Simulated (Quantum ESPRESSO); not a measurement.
# CuPd (Skaergaardite) (Pm-3m) in Quantum ESPRESSO: reference runs

Aim: a first look at CuPd (Skaergaardite) with PBE, on the cell as given and on a disturbed one.

Program: Quantum ESPRESSO 7.5. These are calculated values, not measurements. Logs are shortened: lines on timing, memory, paths and dates and some standing lists are left out, and cuts for length are marked.

## Step 1: The crystal as given

It takes space group Pm-3m (No. 221, cubic). The conventional cell has a = 2.988 Å, b = 2.988 Å, c = 2.988 Å, α = 90.00°, β = 90.00°, γ = 90.00°. Around Pd (site symmetry m-3m) lie 8 Cu at 2.59 Å. Cu (site symmetry m-3m) is surrounded by 8 Pd at 2.59 Å.

## Step 2: Single point, PBE

File pw.in:

```
&CONTROL
  calculation = 'scf'
  prefix = 'pwscf'
  outdir = './tmp'
  pseudo_dir = './pseudo'
  tprnfor = .true.
  tstress = .true.
  disk_io = 'low'
/
&SYSTEM
  ibrav = 0
  nat = 2
  ntyp = 2
  ecutwfc = 60
  ecutrho = 440
  nbnd = 22
  occupations = 'smearing'
  smearing = 'fd'
  degauss = 0.00367493
/
&ELECTRONS
  conv_thr = 4d-10
  electron_maxstep = 120
  mixing_beta = 0.5
/
ATOMIC_SPECIES
Pd   106.4200 Pd_ONCV_PBE-1.0.oncvpsp.upf
Cu    63.5460 Cu.paw.z_11.ld1.psl.v1.0.0-low.upf
CELL_PARAMETERS angstrom
   2.9880000000    0.0000000000    0.0000000000
   0.0000000000    2.9880000000    0.0000000000
   0.0000000000    0.0000000000    2.9880000000
ATOMIC_POSITIONS crystal
Pd     0.5000000000    0.5000000000    0.5000000000
Cu     0.0000000000    0.0000000000    0.0000000000
K_POINTS automatic
9 9 9 0 0 0
```

File pp_density.in:

```
&INPUTPP
  prefix = 'pwscf'
  outdir = './tmp'
  filplot = 'density.dat'
  plot_num = 0
/
&PLOT
  nfile = 1
  filepp(1) = 'density.dat'
  iflag = 3
  output_format = 6
  fileout = 'density.cube'
/
```

File pp_potential.in:

```
&INPUTPP
  prefix = 'pwscf'
  outdir = './tmp'
  filplot = 'potential.dat'
  plot_num = 11
/
&PLOT
  nfile = 1
  filepp(1) = 'potential.dat'
  iflag = 3
  output_format = 6
  fileout = 'potential.cube'
/
```

Potentials or basis: SSSP 1.3 efficiency PBE.

Launch:

```console
> OMP_NUM_THREADS=1 pw.x -in pw.in > pw.out
> OMP_NUM_THREADS=1 pp.x -in pp_density.in > pp_density.out
> OMP_NUM_THREADS=1 pp.x -in pp_potential.in > pp_potential.out
```

pw.out:

```text
This program is part of the open-source Quantum ESPRESSO suite
     for quantum simulation of materials; please cite
         "P. Giannozzi et al., J. Phys.:Condens. Matter 21 395502 (2009);
         "P. Giannozzi et al., J. Phys.:Condens. Matter 29 465901 (2017);
         "P. Giannozzi et al., J. Chem. Phys. 152 154105 (2020);
     in publications or presentations arising from this work. More details at

     file Cu.paw.z_11.ld1.psl.v1.0.0-low.upf: wavefunction(s)  4S 3D renormalized
     Message from routine setup:
     using ibrav=0 with symmetry is DISCOURAGED, use correct ibrav instead

     G-vector sticks info
     --------------------
     sticks:   dense  smooth     PW     G-vecs:    dense   smooth      PW
     Sum        1109     601    185                28113    11123    1935

     Using Slab Decomposition

     bravais-lattice index     =            0
     lattice parameter (alat)  =       5.6465  a.u.
     unit-cell volume          =     180.0273 (a.u.)^3
     number of atoms/cell      =            2
     number of atomic types    =            2
     number of electrons       =        29.00
     number of Kohn-Sham states=           22
     kinetic-energy cutoff     =      60.0000  Ry
     charge density cutoff     =     440.0000  Ry
     scf convergence threshold =      4.0E-10
     mixing beta               =       0.5000
     number of iterations used =            8  plain     mixing
     Exchange-correlation= SLA  PW   PBX  PBC
                           (   1   4   3   4   0   0   0)

     celldm(1)=   5.646502  celldm(2)=   0.000000  celldm(3)=   0.000000
     celldm(4)=   0.000000  celldm(5)=   0.000000  celldm(6)=   0.000000

     crystal axes: (cart. coord. in units of alat)
               a(1) = (   1.000000   0.000000   0.000000 )
               a(2) = (   0.000000   1.000000   0.000000 )
               a(3) = (   0.000000   0.000000   1.000000 )

     reciprocal axes: (cart. coord. in units 2 pi/alat)
               b(1) = (  1.000000  0.000000  0.000000 )
               b(2) = (  0.000000  1.000000  0.000000 )
               b(3) = (  0.000000  0.000000  1.000000 )

     PseudoPot. # 1 for Pd read from file:
     Pd_ONCV_PBE-1.0.oncvpsp.upf
     Pseudo is Norm-conserving, Zval = 18.0
     Generated using ONCVPSP code by D. R. Hamann
     Using radial grid of 1410 points,  6 beta functions with:
                l(1) =   0
                l(2) =   0
                l(3) =   1
                l(4) =   1
                l(5) =   2
                l(6) =   2

     PseudoPot. # 2 for Cu read from file:
     Cu.paw.z_11.ld1.psl.v1.0.0-low.upf
     Pseudo is Projector augmented-wave + core cor, Zval = 11.0
     Generated using &quot;atomic&quot; code by A. Dal Corso  v.6.3MaX
     Shape of augmentation charge: PSQ
     Using radial grid of 1199 points,  6 beta functions with:
                l(1) =   0
                l(2) =   0
                l(3) =   1
                l(4) =   1
                l(5) =   2
                l(6) =   2
     Q(r) pseudized with 0 coefficients

     atomic species   valence    mass     pseudopotential
     Pd               18.00   106.42000     Pd( 1.00)
     Cu               11.00    63.54600     Cu( 1.00)

     48 Sym. Ops., with inversion, found

   Cartesian axes

     site n.     atom                  positions (alat units)
         1        Pd     tau(   1) = (   0.5000000   0.5000000   0.5000000  )
         2        Cu     tau(   2) = (   0.0000000   0.0000000   0.0000000  )

     number of k points=    35  Fermi-Dirac smearing, width (Ry)=  0.0037
                       cart. coord. in units 2pi/alat
        k(    1) = (   0.0000000   0.0000000   0.0000000), wk =   0.0027435
        k(    2) = (   0.0000000   0.0000000   0.1111111), wk =   0.0164609
        k(    3) = (   0.0000000   0.0000000   0.2222222), wk =   0.0164609
        k(    4) = (   0.0000000   0.0000000   0.3333333), wk =   0.0164609
        k(    5) = (   0.0000000   0.0000000   0.4444444), wk =   0.0164609
        k(    6) = (   0.0000000   0.1111111   0.1111111), wk =   0.0329218
[... 27 lines left out ...]
        k(   34) = (   0.3333333   0.4444444   0.4444444), wk =   0.0658436
        k(   35) = (   0.4444444   0.4444444   0.4444444), wk =   0.0219479

     Dense  grid:    28113 G-vectors     FFT dimensions: (  40,  40,  40)

     Smooth grid:    11123 G-vectors     FFT dimensions: (  27,  27,  27)

     Initial potential from superposition of free atoms

     starting charge      28.9994, renormalised to      29.0000
     Starting wfcs are   19 randomized atomic wfcs +    3 random wfcs

     Self-consistent Calculation

     iteration #  1     ecut=    60.00 Ry     beta= 0.50
     Davidson diagonalization with overlap
     ethr =  1.00E-02,  avg # of iterations =  3.8

     total energy              =    -465.88644418 Ry
     estimated scf accuracy    <       0.71242746 Ry

     iteration #  2     ecut=    60.00 Ry     beta= 0.50
     Davidson diagonalization with overlap
     ethr =  2.46E-03,  avg # of iterations =  2.0

     total energy              =    -466.11175701 Ry
     estimated scf accuracy    <       2.42452802 Ry

     iteration #  3     ecut=    60.00 Ry     beta= 0.50
     Davidson diagonalization with overlap
     ethr =  2.46E-03,  avg # of iterations =  2.0

     total energy              =    -466.32397207 Ry
     estimated scf accuracy    <       0.12481097 Ry

     iteration #  4     ecut=    60.00 Ry     beta= 0.50
     Davidson diagonalization with overlap
     ethr =  4.30E-04,  avg # of iterations =  1.1

     total energy              =    -466.31274203 Ry
     estimated scf accuracy    <       0.04854661 Ry

     iteration #  5     ecut=    60.00 Ry     beta= 0.50
     Davidson diagonalization with overlap
     ethr =  1.67E-04,  avg # of iterations =  1.3

     total energy              =    -466.31952426 Ry
     estimated scf accuracy    <       0.00067784 Ry

     iteration #  6     ecut=    60.00 Ry     beta= 0.50
     Davidson diagonalization with overlap
     ethr =  2.34E-06,  avg # of iterations =  2.9

     total energy              =    -466.31966518 Ry
     estimated scf accuracy    <       0.00014036 Ry

     iteration #  7     ecut=    60.00 Ry     beta= 0.50
     Davidson diagonalization with overlap
     ethr =  4.84E-07,  avg # of iterations =  1.7
[... 4 lines left out ...]
     iteration #  8     ecut=    60.00 Ry     beta= 0.50
     Davidson diagonalization with overlap
     ethr =  2.97E-08,  avg # of iterations =  2.5

     total energy              =    -466.31967705 Ry
     estimated scf accuracy    <       0.00000415 Ry

     iteration #  9     ecut=    60.00 Ry     beta= 0.50
     Davidson diagonalization with overlap
     ethr =  1.43E-08,  avg # of iterations =  1.1

     total energy              =    -466.31967712 Ry
     estimated scf accuracy    <       0.00000070 Ry

     iteration # 10     ecut=    60.00 Ry     beta= 0.50
     Davidson diagonalization with overlap
     ethr =  2.40E-09,  avg # of iterations =  1.7

     total energy              =    -466.31967719 Ry
     estimated scf accuracy    <       0.00000002 Ry

     iteration # 11     ecut=    60.00 Ry     beta= 0.50
     Davidson diagonalization with overlap
     ethr =  8.01E-11,  avg # of iterations =  3.0

     total energy              =    -466.31967719 Ry
     estimated scf accuracy    <          8.3E-10 Ry

     iteration # 12     ecut=    60.00 Ry     beta= 0.50
     Davidson diagonalization with overlap
     ethr =  2.85E-12,  avg # of iterations =  2.1

     End of self-consistent calculation

          k = 0.0000 0.0000 0.0000 (  1365 PWs)   bands (ev):

   -67.5471 -33.2269 -33.2269 -33.2269   8.5499  11.8108  11.8108  13.9000
    13.9000  13.9000  15.2198  15.2198  16.1849  16.1849  16.1849  25.3139
    25.3139  25.3139  32.2915  32.2915  33.2757  38.6817

          k = 0.0000 0.0000 0.1111 (  1378 PWs)   bands (ev):

   -67.5465 -33.2376 -33.2261 -33.2261   8.7866  11.9050  11.9290  13.8984
    13.8984  13.9620  15.1236  15.2581  15.9733  15.9733  16.1174  23.9554
    25.7910  25.7910  32.1454  32.6525  34.6047  38.2062

          k = 0.0000 0.0000 0.2222 (  1406 PWs)   bands (ev):

   -67.5447 -33.2648 -33.2240 -33.2240   9.4659  12.1757  12.2247  13.9087
    13.9087  14.1396  14.8467  15.3637  15.4747  15.4747  15.9255  21.4975
    27.0777  27.0777  31.7678  32.6837  37.4264  38.0277

          k = 0.0000 0.0000 0.3333 (  1426 PWs)   bands (ev):

   -67.5427 -33.2955 -33.2217 -33.2217  10.4792  12.5089  12.5833  13.9695
    13.9695  14.4057  14.4303  14.9248  14.9248  15.5161  15.6432  19.1980
    28.9124  28.9124  31.3363  32.7317  35.9380  35.9380

          k = 0.0000 0.0000 0.4444 (  1414 PWs)   bands (ev):

   -67.5414 -33.3155 -33.2201 -33.2201  11.5448  12.4689  13.0159  13.9910
    14.1182  14.1182  14.4852  14.4852  14.6844  15.3539  15.6874  17.6562
    31.0589  31.0948  31.0948  32.9239  33.4960  33.4960

          k = 0.0000 0.1111 0.1111 (  1396 PWs)   bands (ev):

   -67.5458 -33.2371 -33.2364 -33.2252   9.0174  11.9997  12.0420  13.7828
    13.8859  14.1359  15.1159  15.2309  15.6511  15.7653  16.1983  24.2193
    24.5330  26.2290  32.2439  33.6417  35.1563  37.3906

          k = 0.0000 0.1111 0.2222 (  1399 PWs)   bands (ev):

   -67.5440 -33.2638 -33.2346 -33.2232   9.6750  12.2362  12.3519  13.7033
    13.8691  14.3946  14.9174  15.1240  15.2884  15.3334  16.1167  21.8316
    25.5154  27.4301  31.9663  34.0994  35.7042  37.5940

          k = 0.0000 0.1111 0.3333 (  1402 PWs)   bands (ev):

   -67.5420 -33.2944 -33.2321 -33.2208  10.6392  12.4964  12.7155  13.7063
    13.8721  14.5449  14.6241  14.7560  14.8492  15.5055  15.8892  19.4556
    27.0143  29.1729  31.4823  33.4612  34.7082  36.0899
[... 133 lines left out ...]
          k = 0.2222 0.4444 0.4444 (  1423 PWs)   bands (ev):

   -67.5335 -33.3026 -33.3025 -33.2492  11.6499  12.7114  12.7899  12.8224
    14.4255  14.4273  15.0854  15.1465  15.4770  16.0151  19.2845  20.1826
    23.0952  24.1608  28.1211  30.4363  30.5117  33.4329

          k = 0.3333 0.3333 0.3333 (  1424 PWs)   bands (ev):

   -67.5341 -33.2829 -33.2821 -33.2821  12.1050  12.7669  12.7669  13.3434
    13.5892  13.5892  15.1607  15.1607  15.6244  15.6244  18.1657  23.2227
    23.2227  23.9786  28.7854  29.2195  29.2195  34.7637

          k = 0.3333 0.3333 0.4444 (  1419 PWs)   bands (ev):

   -67.5328 -33.3017 -33.2807 -33.2804  12.0609  12.6320  12.7463  13.5140
    13.5221  13.9183  15.1048  15.1415  15.5922  15.9019  19.4571  21.1891
    24.2936  25.0714  27.0905  27.2381  30.0774  32.8952

          k = 0.3333 0.4444 0.4444 (  1409 PWs)   bands (ev):

   -67.5316 -33.2999 -33.2998 -33.2788  12.0759  12.6037  12.6136  13.3416
    13.9201  13.9482  15.1081  15.1085  15.7568  16.0234  20.7684  21.9880
    23.1043  24.4919  26.3587  28.2059  28.3862  30.8113

          k = 0.4444 0.4444 0.4444 (  1418 PWs)   bands (ev):

   -67.5303 -33.2981 -33.2980 -33.2980  12.3507  12.4807  12.4807  13.7150
    13.7150  13.7274  15.1030  15.1030  16.0343  16.0343  22.1845  23.1574
    23.8821  23.8821  26.3015  26.3015  26.6892  28.6879

     the Fermi energy is    16.3043 ev

!    total energy              =    -466.31967719 Ry
     estimated scf accuracy    <          2.1E-10 Ry
     smearing contrib. (-TS)   =      -0.00104489 Ry
     internal energy E=F+TS    =    -466.31863230 Ry

     The total energy is F=E-TS. E is the sum of the following terms:
     one-electron contribution =    -109.14710420 Ry
     hartree contribution      =      82.02571962 Ry
     xc contribution           =     -69.50784555 Ry
     ewald contribution        =    -279.84832336 Ry
     one-center paw contrib.   =     -89.84107882 Ry

     convergence has been achieved in  12 iterations

     Forces acting on atoms (cartesian axes, Ry/au):

     atom    1 type  1   force =     0.00000000    0.00000000    0.00000000
     atom    2 type  2   force =     0.00000000    0.00000000    0.00000000

     Total force =     0.000000     Total SCF correction =     0.000000

     Computing stress (Cartesian axis) and pressure

          total   stress  (Ry/bohr**3)                   (kbar)     P=       43.40
   0.00029501   0.00000000   0.00000000           43.40        0.00        0.00
   0.00000000   0.00029501   0.00000000            0.00       43.40        0.00
   0.00000000   0.00000000   0.00029501            0.00        0.00       43.40

=------------------------------------------------------------------------------=
   JOB DONE.
=------------------------------------------------------------------------------=
```

It took 26 s on 1 thread of Arm Neoverse V1, shared host; peak memory 0.14 GiB.

Results:

```
Free energy            : -6344.6024 eV
Pressure               : 4.3 GPa
Band gap on the k mesh : none (metal or under the smearing width)
```

(Part 1 of 2 ends here.)
